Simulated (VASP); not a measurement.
MgO2, 12 atoms in the cell. It takes space group Pa-3 (No. 205, cubic). Conventional cell: a = 4.829 Å, b = 4.829 Å, c = 4.829 Å, α = 90.00°, β = 90.00°, γ = 90.00°. Around Mg (site symmetry -3) lie 6 O at 2.07 Å. O (site symmetry 3) is surrounded by 1 O at 1.50 Å. The cell is a database's computed one.

```yaml
Program: VASP 6.6.1
Task: band structure
Functional: RPBE
Potentials_or_basis: VASP PAW PBE potentials, release 64 (Mg, O)
Cutoff: 520 eV
k_mesh: 6 × 6 × 6
Occupations: fermi-dirac, width 0.05 eV
Spin: no spin polarisation
Further_INCAR_settings: ALGO = Normal; EDIFF = 1e-06
```

Potentials or basis: VASP PAW PBE potentials, release 64 (Mg, O).

Command:

```console
$ cat potpaw_PBE.64/Mg/POTCAR potpaw_PBE.64/O/POTCAR > POTCAR
$ cp INCAR.step1 INCAR
$ cp KPOINTS.step1 KPOINTS
$ mpirun -np 1 vasp_std > vasp.out
$ cp INCAR.step2 INCAR
$ cp KPOINTS.step2 KPOINTS
$ mpirun -np 1 vasp_std > vasp.out
```

Hardware: 1 thread of Intel(R) Xeon(R) 6975P-C (Granite Rapids) (shared host).

Q: Estimate the wall time of this run.

A: It took 2.6 min on 1 thread of Intel(R) Xeon(R) 6975P-C (Granite Rapids), on a shared host, peak memory 0.35 GiB. Counts: scf iterations 8, k points 90.
